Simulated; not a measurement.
A 16-atom cell of ZnS from a materials database, 16 atoms and 144 valence electrons in a cell of about 313 Å³, was run 7 times, each time on 1 × NVIDIA H100 80GB HBM3 with 2 threads of AMD EPYC 7R13 Processor (Zen 3) (shared host). The times are single readings and vary with the host's load.

| run | k mesh | irreducible k | cutoff (eV) | plane waves | bands | SCF iterations | wall time | peak host memory (GiB) |
| --- | --- | --- | --- | --- | --- | --- | --- | --- |
| relaxation, PBE | 12×12×2 | 38 | 420 | 6289 | 88 | 27 | 21 s | 1.2 |
| relaxation, r2SCAN | 12×12×2 | 38 | 500 | 7849 | 88 | 29 | 42 s | 1.3 |
| bands, PBE | 12×12×2 | 38 | 420 | 6107 | 80 | 8 | 16 s | 1.3 |
| single point, r2SCAN | 12×12×2 | 38 | 500 | 7849 | 80 | 9 | 10 s | 1.6 |
| single point, HSE06 | 6×6×1 | 7 | 420 | 6107 | 80 | 17 | 2.5 min | 3.5 |
| field response, r2SCAN | 6×6×2 | 26 | 500 | 7849 | 88 | 17 | 3.1 min | 7.7 |
| single point, PBE0 | 6×6×1 | 7 | 420 | 6107 | 80 | 18 | 2.2 min | 3.5 |

The slowest run (field response, r2SCAN) took about 19 times as long as the quickest (single point, r2SCAN).
